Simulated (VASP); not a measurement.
# AlAs (F-43m) in VASP: further runs, part 2 of 2

VASP 6.6.1.

**4. Atomic charges, r2SCAN+D4, spin-orbit coupling, no magnetisation**

INCAR reads:

```
  ALGO = Normal
  EDIFF = 1E-6
  ENCUT = 600
  GGA_COMPAT = False
  ISIF = 2
  ISMEAR = 0
  IVDW = 13
  LASPH = True
  LCHARG = True
  LMIXTAU = True
  LORBIT = 11
  LREAL = False
  LSORBIT = True
  LVHAR = True
  LWAVE = False
  MAGMOM = 0 0 0 0 0 0
  METAGGA = R2SCAN
  NELM = 60
  PREC = Accurate
  SIGMA = 0.05
  VDW_A1 = 0.51559235
  VDW_A2 = 5.77342911
  VDW_S6 = 1.0
  VDW_S8 = 0.6018749
```

KPOINTS reads:

```
k-points
0
Gamma
  6 6 6
```

POSCAR reads:

```
AlAs
1.0
    0.0000000000      2.8304000000      2.8304000000
    2.8304000000      0.0000000000      2.8304000000
    2.8304000000      2.8304000000      0.0000000000
As Al
1 1
Direct
    0.7500000000      0.7500000000      0.7500000000
    0.0000000000      0.0000000000      0.0000000000
```

Potentials or basis: VASP PAW PBE potentials, release 64 (As_GW, Al_GW).

Launch:

```sh
> cat potpaw_PBE.64/As_GW/POTCAR potpaw_PBE.64/Al_GW/POTCAR > POTCAR
> mpirun -np 1 vasp_ncl > vasp.out
```

OUTCAR:

```text
EDIFF = 1E-6
   ENCUT = 600
   ISIF = 2
   ISMEAR = 0
   IVDW = 13
   LASPH = True
   LORBIT = 11
   LREAL = False
   LSORBIT = True
   METAGGA = R2SCAN
   NELM = 60
   PREC = Accurate

 ion  position               nearest neighbor table
   1  0.750  0.750  0.750-   2 2.45   2 2.45   2 2.45   2 2.45
   2  0.000  0.000  0.000-   1 2.45   1 2.45   1 2.45   1 2.45

  LATTYP: Found a face centered cubic cell.
 ALAT       =     5.6608000000

  Lattice vectors:

 A1 = (   0.0000000000,   2.8304000000,   2.8304000000)
 A2 = (   2.8304000000,   0.0000000000,   2.8304000000)
 A3 = (   2.8304000000,   2.8304000000,   0.0000000000)

Analysis of symmetry for initial positions (statically):
=====================================================================
 Subroutine PRICEL returns:
 Original cell was already a primitive cell.

 Routine SETGRP: Setting up the symmetry group for a
 face centered cubic supercell.

 Subroutine GETGRP returns: Found 24 space group operations
 (whereof 24 operations were pure point group operations)
[... 657 lines left out ...]
     0.0000000     0.0000000     0.0000000     0.0000000     0.0000000     0.0000000     0.0000000
     0.0000000     0.0000000     0.0000000     0.0000000     0.0000000     0.0000000     0.0000000
     0.0000000     0.0000000     0.0000000     0.0000000     0.0000000     0.0000000     0.0000000
     0.0000000     0.0000000     0.0000000     0.0000000     0.0000000     0.0000000     0.0000000
     0.0000000     0.0000000     0.0000000     0.0000000     0.0000000     0.0000000     0.0000000
     0.0000000     0.0000000     0.0000000     0.0000000     0.0000000     0.0000000     0.0000000

 Ion:    2  E_soc:     -0.0001823
 l=   1
     0.0000000    -0.0000303    -0.0000303
    -0.0000303     0.0000000    -0.0000303
    -0.0000303    -0.0000303     0.0000000
 l=   2
     0.0000000    -0.0000000     0.0000000    -0.0000000     0.0000000
    -0.0000000     0.0000000     0.0000000    -0.0000000     0.0000000
     0.0000000     0.0000000     0.0000000     0.0000000     0.0000000
    -0.0000000    -0.0000000     0.0000000     0.0000000     0.0000000
     0.0000000     0.0000000     0.0000000     0.0000000     0.0000000
 l=   3
     0.0000000     0.0000000     0.0000000     0.0000000     0.0000000     0.0000000     0.0000000
     0.0000000     0.0000000     0.0000000     0.0000000     0.0000000     0.0000000     0.0000000
     0.0000000     0.0000000     0.0000000     0.0000000     0.0000000     0.0000000     0.0000000
     0.0000000     0.0000000     0.0000000     0.0000000     0.0000000     0.0000000     0.0000000
     0.0000000     0.0000000     0.0000000     0.0000000     0.0000000     0.0000000     0.0000000
     0.0000000     0.0000000     0.0000000     0.0000000     0.0000000     0.0000000     0.0000000
     0.0000000     0.0000000     0.0000000     0.0000000     0.0000000     0.0000000     0.0000000

 total charge

# of ion       s       p       d       tot
------------------------------------------
    1        1.158   1.705   0.025   2.887
    2        0.457   0.460   0.074   0.991
--------------------------------------------------
tot          1.614   2.165   0.099   3.878

 magnetization (x)

# of ion       s       p       d       tot
------------------------------------------
    1       -0.000   0.000   0.000  -0.000
    2        0.000   0.000  -0.000   0.000
--------------------------------------------------
tot         -0.000   0.000  -0.000   0.000

 magnetization (y)

# of ion       s       p       d       tot
------------------------------------------
    1       -0.000   0.000   0.000   0.000
    2        0.000   0.000  -0.000   0.000
--------------------------------------------------
tot          0.000   0.000  -0.000   0.000

 magnetization (z)

# of ion       s       p       d       tot
------------------------------------------
    1        0.000  -0.000  -0.000  -0.000
    2       -0.000   0.000   0.000   0.000
--------------------------------------------------
tot         -0.000   0.000  -0.000  -0.000
```

OSZICAR:

```text
N       E                     dE             d eps       ncg     rms          rms(c)
DAV:   1     0.762538960878E+01    0.76254E+01   -0.34344E+03   704   0.936E+02
DAV:   2    -0.219701353187E+02   -0.29596E+02   -0.26557E+02  1016   0.131E+02
DAV:   3    -0.238867465813E+02   -0.19166E+01   -0.19025E+01   976   0.334E+01
DAV:   4    -0.239416089396E+02   -0.54862E-01   -0.54853E-01   912   0.606E+00
DAV:   5    -0.239420885096E+02   -0.47957E-03   -0.47957E-03   920   0.604E-01    0.290E+00
DAV:   6    -0.226649314926E+02    0.12772E+01   -0.50984E-01   848   0.543E+00    0.168E+00
DAV:   7    -0.225801543220E+02    0.84777E-01   -0.14696E-01   832   0.341E+00    0.448E-01
DAV:   8    -0.226473069318E+02   -0.67153E-01   -0.15536E-01   704   0.361E+00    0.287E-01
DAV:   9    -0.226819014332E+02   -0.34595E-01   -0.86144E-03   728   0.104E+00    0.128E-01
DAV:  10    -0.226870012942E+02   -0.50999E-02   -0.62609E-03   720   0.946E-01    0.480E-02
DAV:  11    -0.226896991748E+02   -0.26979E-02   -0.15026E-03   744   0.487E-01    0.244E-02
DAV:  12    -0.226902563051E+02   -0.55713E-03   -0.59536E-04   720   0.293E-01    0.655E-03
DAV:  13    -0.226902915058E+02   -0.35201E-04   -0.17476E-05   936   0.464E-02    0.764E-03
DAV:  14    -0.226904201443E+02   -0.12864E-03   -0.60624E-05   704   0.806E-02    0.423E-03
DAV:  15    -0.226904347543E+02   -0.14610E-04   -0.16243E-05   736   0.487E-02    0.946E-04
DAV:  16    -0.226904353374E+02   -0.58310E-06   -0.97047E-07   672   0.894E-03
   1 F= -.22925962E+02 E0= -.22925962E+02  d E =-.817555E-13  mag=     0.0000    -0.0000    -0.0000
```

What came out:

| Property | Result |
| --- | --- |
| Free energy | -22.9260 eV |
| Pressure | -0.1 GPa |
| Valence electrons inside the program's atomic spheres | As 2.89; Al 0.99 |
| Dispersion energy per atom | -0.118 eV |

Caveat: the PAW data sets were made with another functional, which shifts forces and pressure a little.

**5. Relaxation of cell and atoms, PW91**

run.py reads:

```python
from ase.calculators.vasp import Vasp
from ase.filters import FrechetCellFilter
from ase.io import read
from ase.optimize import BFGS

atoms = read('AlAs.cif')
calc = Vasp(
    directory='calc',
    pp='PBE',
    setups='recommended',
    prec='Accurate',
    encut=600,
    ediff=1e-06,
    ismear=0,
    sigma=0.1,
    lreal=False,
    lasph=True,
    nelm=100,
    algo='Fast',
    isif=2,
    lwave=False,
    lcharg=False,
    gga='91',
    kpts=[10, 10, 10],
    gamma=True,
)
atoms.calc = calc
opt = BFGS(FrechetCellFilter(atoms), trajectory='relax.traj')
converged = opt.run(fmax=0.005, steps=40)
print('converged:', converged)

print('energy (eV):', atoms.get_potential_energy())
print('free energy (eV):', atoms.get_potential_energy(force_consistent=True))
print('forces (eV/A):')
print(atoms.get_forces())
print('stress (eV/A^3, Voigt):', atoms.get_stress())
print('Fermi level (eV):', calc.get_fermi_level())
print('cell (A, degrees):', atoms.cell.cellpar())
print('volume (A^3):', atoms.get_volume())
print('scaled positions:')
print(atoms.get_scaled_positions())
```

AlAs.cif reads:

```cif
data_AlAs
_cell_length_a 4.00279007
_cell_length_b 4.00279007
_cell_length_c 4.00279007
_cell_angle_alpha 60.00000000
_cell_angle_beta 60.00000000
_cell_angle_gamma 60.00000000
_space_group_name_H-M_alt 'P1'
_space_group_name_Hall 'P 1'
_space_group_IT_number 1
loop_
_space_group_symop_operation_xyz
'x,y,z'
loop_
_atom_site_label
_atom_site_type_symbol
_atom_site_symmetry_multiplicity
_atom_site_Wyckoff_symbol
_atom_site_fract_x
_atom_site_fract_y
_atom_site_fract_z
_atom_site_occupancy
As1 As 1 a 0.7500000000 0.7500000000 0.7500000000 1
Al1 Al 1 a 0.0000000000 0.0000000000 0.0000000000 1
```

Potentials or basis: VASP PAW PBE potentials, release 64 (As, Al).

Launch:

```sh
> python run.py
```

The log of the run:

```text
Step     Time          Energy          fmax
BFGS:    0 --:--:--       -9.413887        0.382693
BFGS:    1 --:--:--       -9.419414        0.294799
BFGS:    2 --:--:--       -9.427668        0.011815
BFGS:    3 --:--:--       -9.427678        0.000370
converged: True
energy (eV): -9.42767833
free energy (eV): -9.42767833
forces (eV/A):
[[-0. -0.  0.]
 [ 0.  0. -0.]]
stress (eV/A^3, Voigt): [-1.57255759e-05 -1.57255759e-05 -1.57255759e-05  0.00000000e+00
  0.00000000e+00 -0.00000000e+00]
Fermi level (eV): 3.92650154
cell (A, degrees): [ 4.05226643  4.05226643  4.05226643 60.         60.         60.        ]
volume (A^3): 47.05209625445344
scaled positions:
[[0.75 0.75 0.75]
 [0.   0.   0.  ]]
```

OUTCAR:

```text
ENCUT = 600.000000
   EDIFF = 1.00e-06
   GGA = 91
   PREC = Accurate
   ISIF = 2
   ISMEAR = 0
[... 487 lines left out ...]
      6.07840      3.50937      2.48150        -0.000000     -0.000000      0.000000
      0.00000      0.00000      0.00000         0.000000      0.000000     -0.000000
 -----------------------------------------------------------------------------------
    total drift:                               -0.000000     -0.000000     -0.000000

  FREE ENERGIE OF THE ION-ELECTRON SYSTEM (eV)
  ---------------------------------------------------
  free  energy   TOTEN  =        -9.4276783291 eV

  energy  without entropy=       -9.4276783291  energy(sigma->0) =       -9.42767833
```

INCAR:

```text
ENCUT = 600.000000
SIGMA = 0.100000
EDIFF = 1.00e-06
ALGO = Fast
GGA = 91
PREC = Accurate
ISIF = 2
ISMEAR = 0
NELM = 100
LASPH = .TRUE.
LCHARG = .FALSE.
LWAVE = .FALSE.
LREAL = .FALSE.
```

Results:

* Free energy: -9.4277 eV
* Relaxed volume: 23.53 Å³/atom
* Relaxed cell: a = 4.052 Å, b = 4.052 Å, c = 4.052 Å, α = 60.00°, β = 60.00°, γ = 60.00°
* Space group after relaxing (to 0.05 Å): F-43m (No. 216)
* Energy gained by relaxing: 6.9 meV/atom
* Ionic steps: 4
* Pressure after relaxing: 0.0 GPa
* Band gap on the k mesh: 1.51 eV, indirect (least direct gap 1.78 eV)

The path:
```tsv
step	energy change (eV)	largest force (eV/Å)	pressure (GPa)	volume (Å³)
1	0.0000	0.0000	2.70	45.35
2	-0.0055	0.0000	2.07	45.72
3	-0.0138	0.0000	0.08	47.00
4	-0.0138	0.0000	0.00	47.05
```

Final structure:
```xyz
2
Lattice="4.0523 0.0000 0.0000 2.0261 3.5094 0.0000 2.0261 1.1698 3.3087" Properties=species:S:1:pos:R:3 pbc="T T T"
As    6.0784    3.5094    2.4815
Al    0.0000    0.0000    0.0000
```

Caveat: the PAW data sets were made with another functional, which shifts forces and pressure a little. Zero-point motion and thermal expansion aren't in these numbers.

**6. The runs side by side**

```tsv
task	level	potentials or basis	spin	cell	k mesh	cutoff (eV)	smearing	optimiser	other keys	gap on the mesh (eV)	pressure (GPa)
single point	PBEsol	VASP PAW PBE potentials, release 54 (As, Al)	off	as given	8 × 8 × 8	520	gaussian 0.1 eV	-	-	1.32	0.8
atomic charges	r2SCAN+D4	VASP PAW PBE potentials, release 64 (As_GW, Al_GW)	SOC, no magnetisation	as given	6 × 6 × 6	600	gaussian 0.05 eV	-	-	-	-0.1
relaxation of cell and atoms	PW91	VASP PAW PBE potentials, release 64 (As, Al)	off	relaxed	10 × 10 × 10	600	gaussian 0.1 eV	BFGS	k = 10 × 10 × 10	1.51	0.0
```

Caveats: the PAW data sets were made with another functional, which shifts forces and pressure a little.

Total energies depend on the potentials used, so only differences within one code and one set of settings carry meaning.
